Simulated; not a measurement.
The system is ScAs.

```xyz
2
Lattice="0.0000 2.7320 2.7320 2.7320 0.0000 2.7320 2.7320 2.7320 0.0000" Properties=species:S:1:pos:R:3 pbc="T T T"
As    2.7320    2.7320    2.7320
Sc    0.0000    0.0000    0.0000
```

Program: an electronic-structure code. Alike in all runs: cell as given. Hardware: 1 thread of Arm Neoverse V1, with other jobs on the host.

Question: Order these runs on this cell by their wall time, lowest first.
A. task single point; level PBE; potentials or basis all-electron LAPW, scalar-relativistic; spin off; k mesh 6 × 6 × 6; cutoff (eV) 204; smearing fermi-dirac 0.02 eV; basis error allowed 0.003 eV/atom
B. task band structure; level RPBE; potentials or basis all-electron LAPW, scalar-relativistic; spin off; k mesh 8 × 8 × 8; cutoff (eV) 235; smearing fermi-dirac 0.05 eV; basis error allowed 0.001 eV/atom
C. task band structure; level PBE; potentials or basis all-electron LAPW, relativistic spinors; spin SOC, no magnetisation; k mesh 6 × 6 × 6; cutoff (eV) 235; smearing fermi-dirac 0.05 eV; basis error allowed 0.001 eV/atom

Answer: A (3.9 s), B (10 s), C (57 s).

Caveats: the k mesh is thin for a metal, which can move the energy by tens of meV per atom (some runs).
